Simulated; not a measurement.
A plane-wave run on V₄GaSe₈

input.yaml

```yaml
crystal:
  lattice:
    - [0.0, 5.070992, 5.070992]
    - [5.070992, 0.0, 5.070992]
    - [5.070992, 5.070992, 0.0]
  atoms:
    - { symbol: Ga, position: [0.0, 0.0, 0.0] }
    - { symbol: V, position: [0.6034, 0.6034, 0.6034] }
    - { symbol: V, position: [0.1898, 0.6034, 0.6034] }
    - { symbol: V, position: [0.6034, 0.6034, 0.1898] }
    - { symbol: V, position: [0.6034, 0.1898, 0.6034] }
    - { symbol: Se, position: [0.3678, 0.3678, 0.3678] }
    - { symbol: Se, position: [0.8966, 0.3678, 0.3678] }
    - { symbol: Se, position: [0.3678, 0.3678, 0.8966] }
    - { symbol: Se, position: [0.3678, 0.8966, 0.3678] }
    - { symbol: Se, position: [0.8637, 0.8637, 0.8637] }
    - { symbol: Se, position: [0.4089, 0.8637, 0.8637] }
    - { symbol: Se, position: [0.8637, 0.8637, 0.4089] }
    - { symbol: Se, position: [0.8637, 0.4089, 0.8637] }
  symmetry: { tolerance: 0.0003 }
kpoints:
  mp_grid: { grid: [6, 6, 6], shift: [0, 0, 0] }
  band_path:
    path:
      - [0.0, 0.0, 0.0]
      - [-0.5, -0.5, 0.0]
      - [-0.375, -0.375, 0.25]
      - [-0.375, 0.0, 0.375]
      - [0.0, 0.0, 0.0]
      - [0.0, 0.0, 0.5]
      - [-0.5, -0.25, 0.25]
      - [-0.5, -0.5, 0.0]
    npoints: 8
magnetization:
  spin_polarized: false
scf:
  occupations: { method: fermi_dirac }
  lower_state_search: "off"
  max_iter: 200
hamiltonian:
  pseudopotentials: { kind: paw }
  xc: pbe
basis:
  ecutwfc: 420
  fft_grid_basis: typed
output:
  forces: true
  stress: true
  eigenvalues: true
  bader: true
  populations: true
  elf: true
  write_potential: true
  volumetric_format: npy
  dos:
    e_range: [-12, 8]
    de: 0.05
    projected: { site_lists: { Ga: [Ga], Se: [Se], V: [V] } }
checkpoint:
  read: saved_state
```

The run starts from an earlier solution of this cell. 

Output (shortened):

```
SCF iter   1: F=—  Δρ=9.53e-4  dr2=3.32e-3
SCF iter   2: F=—  Δρ=7.88e-4  dr2=4.56e-3
SCF iter   3: F=—  Δρ=1.69e-4  dr2=8.42e-5
SCF iter   4: F=—  Δρ=5.00e-5  dr2=1.11e-5
SCF iter   5: F=—  Δρ=1.57e-5  dr2=9.16e-7
SCF iter   6: F=-59194.6605 eV  Δρ=4.27e-6  dr2=4.90e-8
Free energy (F): -59194.6605 eV
Harris-Foulkes:  -59194.6605 eV  (|F-HF|=1.65e-8)
Internal energy: -59194.3338 eV  (E = F + TS)
E sigma→0 (E₀):  -59194.4972 eV
Entropy (-TS):   -0.3268 eV (-25.137 meV/atom)
Fermi energy:    10.5843 eV
--- Per-component energies (eV) ---
  E_band       = -3722.1347
  E_kinetic    = 2408.1669
  E_local      = -25544.0452  (includes V_loc(G=0)·N_el)
  E_nonlocal   = -4521.9128
  E_hartree    = 12446.4361
  E_xc         = -1425.4578
  E_vxc        = -1506.3558  (∫ρ·V_xc dr)
  E_paw        = -21730.5873  (= ΣΔE_a)
  E_vpaw       = 549.1573  (= ΣTr[D̂ρ^β])
  E_aug_tail   = -0.0037  (compensation charges beyond the density's cutoff)
  E_ewald      = -20826.9299
  E_smearing   = -0.3268  (= −TS)
--- Forces (eV/Å), atoms counted from 1 ---
  atom   1  Ga     0.0000     0.0000     0.0000
  atom   2  V     -0.2646    -0.2646    -0.2646
  atom   3  V     -0.2646     0.2646     0.2646
  atom   4  V      0.2646     0.2646    -0.2646
  atom   5  V      0.2646    -0.2646     0.2646
  atom   6  Se     0.1599     0.1599     0.1599
  atom   7  Se     0.1599    -0.1599    -0.1599
  atom   8  Se    -0.1599    -0.1599     0.1599
  atom   9  Se    -0.1599     0.1599    -0.1599
  atom  10  Se    -0.2768    -0.2768    -0.2768
  atom  11  Se    -0.2768     0.2768     0.2768
  atom  12  Se     0.2768     0.2768    -0.2768
  atom  13  Se     0.2768    -0.2768     0.2768
--- Stress (GPa, compression-positive) ---
        0.1870       0.0000       0.0000
        0.0000       0.1870       0.0000
        0.0000       0.0000       0.1870
  P = ⅓ Tr σ = 0.1870 GPa (1.870 kbar)
--- Löwdin populations: 13 sites ---
  site symbol       q [e]
     0     Ga     12.8397
     1      V     12.3761
     2      V     12.3761
     3      V     12.3761
     4      V     12.3761
     5     Se     16.2147
     6     Se     16.2147
     7     Se     16.2147
     8     Se     16.2147
     9     Se     16.2552
    10     Se     16.2552
    11     Se     16.2552
    12     Se     16.2552
  spilling = 0.0040 (of n_electrons = 193.0000)
--- Bader charges: 13 sites ---
  site symbol  charge [e]  shift [e]
     0     Ga      0.9663     0.0023
     1      V      1.2324     0.0010
     2      V      1.2325     0.0010
     3      V      1.2324     0.0010
     4      V      1.2325     0.0010
     5     Se     -0.7327     0.0012
     6     Se     -0.7328     0.0012
     7     Se     -0.7328     0.0012
     8     Se     -0.7328     0.0012
     9     Se     -0.7413     0.0008
    10     Se     -0.7413     0.0008
    11     Se     -0.7413     0.0008
    12     Se     -0.7413     0.0008
```

Origin: a database entry at a rescaled volume. Caveats: no spin polarisation, so a magnetic state may lie lower.

Run time: the run behind this (13 atoms in its input) took 4.8 min of wall time on one thread (processor not recorded). The program was a development build.
